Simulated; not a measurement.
**Which way does AgBr + RbCl ⇌ AgCl + RbBr run?**

Plane-wave DFT with scalar-relativistic PAW potentials, cutoff 420 eV, Γ-centred meshes chosen by cell and gap, Gaussian smearing with energies taken to zero width. Every cell was relaxed (cell and atoms) in a run of its own, within the symmetry of its start. Functional: PBE.

Total energies hold large constants for each element; a whole number of eV per atom of each element is taken off below, which cancels in a balanced reaction.

```csv
compound,lowest structure computed,structures tried,V (Å³/atom),gap on mesh (eV),"E (eV per formula unit, common shift removed)"
AgBr,P6_3mc,8,31.44,1.14,-0.4461
RbCl,Fm-3m,2,37.53,4.84,-4.7651
AgCl,P6_3mc,10,27.83,1.31,-0.9515
RbBr,Fm-3m,5,43.11,4.20,-4.0705
```

Task: Work out the reaction energy at 0 K.

Result: ΔE = E(AgCl) + E(RbBr) − E(AgBr) − E(RbCl) = 0.189 eV, or 18 kJ per mole of reaction (47 meV/atom). The left side is lower: Ag takes Br and Rb takes Cl. Pauling's electronegativities (Rb 0.82, Ag 1.93; Br 2.96, Cl 3.16) would pair Rb with Cl, the most ionic bond; the result follows that. All four are computed as solids; where they are solids at ordinary conditions entropy changes little. A lower structure that wasn't tried would shift the value, and mixed crystals may lie lower than either side. This functional puts AgBr lowest in P6_3mc, which isn't its usual phase at room temperature. This functional puts AgCl lowest in P6_3mc, which isn't its usual phase at room temperature.

An odd mesh misses points on the zone edge, so a gap read on it can be too wide.

Timing: 4 timed runs behind this (PBE cell relaxation; inputs of 2 to 4 atoms) took 1.8 to 36 s of wall time each, on 1 to 4 threads of various Arm Neoverse and Intel Xeon processors. Launch command of the longest: `dft run input.yaml --threads 1 --pin off --max-ram 2560MiB --backend cpu --events-out ev --progress --plain --runs-dir out`. The hosts were shared, so the times are rough. The program was a development build.
